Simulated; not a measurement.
**Gd on a Zn site in ZnO, calculated**

Computed with a plane-wave PAW code (scalar-relativistic, PAW set soft_2): PBEsol, collinear spin, 420 eV cutoff, k-mesh 2×2×2 shifted by half a step.

The relaxed host crystal (Kohn–Sham gap 0.70 eV over the whole zone):

```
CELL_PARAMETERS angstrom
3.23052 0.00000 0.00000
-1.61526 2.79771 0.00000
0.00000 0.00000 5.21394
ATOMIC_POSITIONS crystal
Zn 0.66667 0.33333 0.50064
Zn 0.33333 0.66667 0.00064
O 0.66667 0.33333 0.87967
O 0.33333 0.66667 0.37967
```

Supercell of 36 atoms, rows of the matrix [[1,2,1],[-2,-1,1],[1,-1,1]] times the cell vectors; Gd on a Zn site at (0.667, 0.333, 0.501) in fractions of the cell above. Atoms are relaxed at the host's cell; charged cells sit in a uniform background.

The defect was relaxed in the charges +1, 0. Distances from the Gd atom (Å), by shell of the perfect crystal:

| shell | perfect crystal | state A | state B |
| --- | --- | --- | --- |
| 4 O | 1.97 | 2.15 (2.15 to 2.17) | 2.15 (2.15 to 2.17) |
| 12 Zn | 3.22 (3.21 to 3.23) | 3.29 (3.24 to 3.34) | 3.29 (3.24 to 3.34) |
| 1 O | 3.24 | 3.04 | 3.03 |

| state | moment of the cell (μB) | moment on Gd (μB) | 4f electrons on Gd | gap of the cell on the mesh (eV) | carriers |
| --- | --- | --- | --- | --- | --- |
| A | 7.00 | 6.71 | 7.1 | 2.02 | none in the bands |
| B | 6.50 | 6.67 | 7.2 | 0.00 | in a band of the host or near its edge |

On this mesh the host's own supercell has a gap of 1.98 eV.

**Question.** Which state has which charge?

**Answer.** A has charge +1; B has charge 0.

The moment on Gd matches Gd3+ (4f7) at charge +1. At charge 0 the moment on Gd stays as at +1, so the added electron isn't in its 4f shell. At charge 0 a carrier lies in a band of the host or at its edge (levels aligned by the semicore states), so it isn't shown to be bound to the defect (semilocal functionals spread carriers too far and can miss a bound one), and no level is taken from that state.

No formation energy is given, since the neutral cell holds a carrier in a band.

Caveats: Gd without a U keeps its half-filled shell, but its 4f levels lie too near the Fermi level; open f or d shells may hold a state above the lowest; semilocal functionals make gaps too small, which shifts levels too; small supercell, so energies and levels can be off by tenths of an eV; the atoms kept the symmetry of the start, so a distorted state could lie lower.

Cost: 6 of the runs behind this needed 1.7 to 80 s of wall time each (median 16 s), on 8 threads of Arm Neoverse V1. For example: PBEsol cell relaxation (4 atoms), 3.6 s; PBEsol single point (36 atoms), 5 s; PBEsol phonon run, 27 s; PBEsol relaxation (2 runs, 36 atoms), 42 to 80 s each. Launch command: `dft run input.yaml --threads 8 --pin off --max-ram 16384MiB --backend cpu --events-out ev --progress --plain --runs-dir out`. Each time covers all that its run computed. The machines were shared, so the times are rough. The program was a development build.
